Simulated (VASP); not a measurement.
A run of VASP 6.6.1:

The input INCAR:

```
SYSTEM = SnS2
PREC = Accurate
ENCUT = 520
EDIFF = 1E-6
ISMEAR = 0
SIGMA = 0.012
LREAL = .False.
LASPH = .True.
NELM = 100
ALGO = Normal
ISIF = 2
LWAVE = .False.
LCHARG = .False.
GGA = PE
NBANDS = 20
```

KPOINTS

```
Automatic mesh
0
Gamma
  8 8 5
  0 0 0
```

POSCAR

```
SnS2
1.0
    3.6390000000      0.0000000000      0.0000000000
   -1.8195000000      3.1514664444      0.0000000000
    0.0000000000      0.0000000000      5.8680000000
Sn S
1 2
Direct
    0.0000000000      0.0000000000      0.0000000000
    0.6666666667      0.3333333333      0.7500000000
    0.3333333333      0.6666666667      0.2500000000
```

Potentials or basis: VASP PAW PBE potentials, release 64 (Sn_d, S).

Run with:

```bash
$ cat potpaw_PBE.64/Sn_d/POTCAR potpaw_PBE.64/S/POTCAR > POTCAR
$ mpirun -np 1 vasp_std > vasp.out
```

Hardware: 1 thread of Intel(R) Xeon(R) 6975P-C (Granite Rapids) (shared host).

Task: How long does it take, and how much memory?

Result: Run time: 30 s on 1 thread of Intel(R) Xeon(R) 6975P-C (Granite Rapids), on a shared host, peak memory 0.2 GiB. Counts: scf iterations 12, k points 40.
